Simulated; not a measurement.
**WN2 (P-6m2), stationary points along a deformation path**

These are results of DFT PBE, scalar-relativistic, plane waves, PAW, not measurements. Cutoff 420 eV, Γ-centred 12×12×8 k-points, Gaussian smearing of 0.05 eV. Spin–orbit coupling is left out, which matters for the heavy elements here. No spin polarisation. Energies are free energies at this smearing, counted from the undisturbed cell; pressure is positive in compression.

The starting cell (as given, not relaxed at this level; it stands at 3.3 GPa, and it needn't be the usual structure):

```
W N
1.0
     2.91641    0.00000    0.00000
    -1.45821    2.52569    0.00000
     0.00000    0.00000    3.90111
W N
1 2
Direct
  0.66667 0.33333 0.50000
  0.00000 0.00000 0.81825
  0.00000 0.00000 0.18175
```

At fixed volume and fractional coordinates, lengths along (0.000, 0.000, 1.000) are scaled against those across it; ρ is that ratio over its starting value. V = 9.578 Å³/atom. Δσ is the stress along the axis less the mean stress across it (compression positive).

| ρ | ΔE (meV/atom) | Δσ (GPa) | space group |
| --- | --- | --- | --- |
| 0.800 | 701.6 | 140.54 | P-6m2 |
| 0.850 | 389.2 | 118.32 | P-6m2 |
| 0.920 | 103.0 | 61.49 | P-6m2 |
| 0.960 | 25.3 | 30.26 | P-6m2 |
| 1.000 | 0.0 | 0.97 | P-6m2 |
| 1.050 | 31.4 | -33.06 | P-6m2 |
| 1.100 | 121.9 | -64.40 | P-6m2 |
| 1.200 | 441.9 | -119.30 | P-6m2 |
| 1.300 | 895.7 | -165.04 | P-6m2 |

Task: How does the stress give the slope of the energy, and where is the energy stationary?

Result: Along the path d ln(length) is 2/3 d ln ρ on the axis and −1/3 d ln ρ across it, so dE/d ln ρ = −(2/3) V Δσ: the energy falls with ρ where Δσ is positive. Δσ vanishes or changes sign between ρ = 1.000 and 1.050, a minimum (near 1.00 by linear interpolation). Pairs of stationary points between two samples would go unseen, and could change a minimum read from distant neighbours into a maximum.

Task: Integrate that slope from ρ = 1 to 0.850 by the trapezoid rule.

Result: With V/N in Å³ and 1 eV/Å³ = 160.2 GPa the slopes at ρ = 1.000, 0.960, 0.920, 0.850 are -39, -1206, -2451, -4716 meV/atom per unit of ln ρ. The steps add 25.4 + 77.8 + 283.6 = 386.8 meV/atom, against 389.2 from the energies; the trapezoid rule misses the curvature of the slope within each step.

Forces appear on the atoms along this scan, and letting them relax would lower the energy and soften the response. The gap closes along the scan, which can put kinks into the curve.

Cost: 9 runs of about 0.33 core-minutes in all, on Intel Xeon 6975P-C (Granite Rapids) (shared hosts).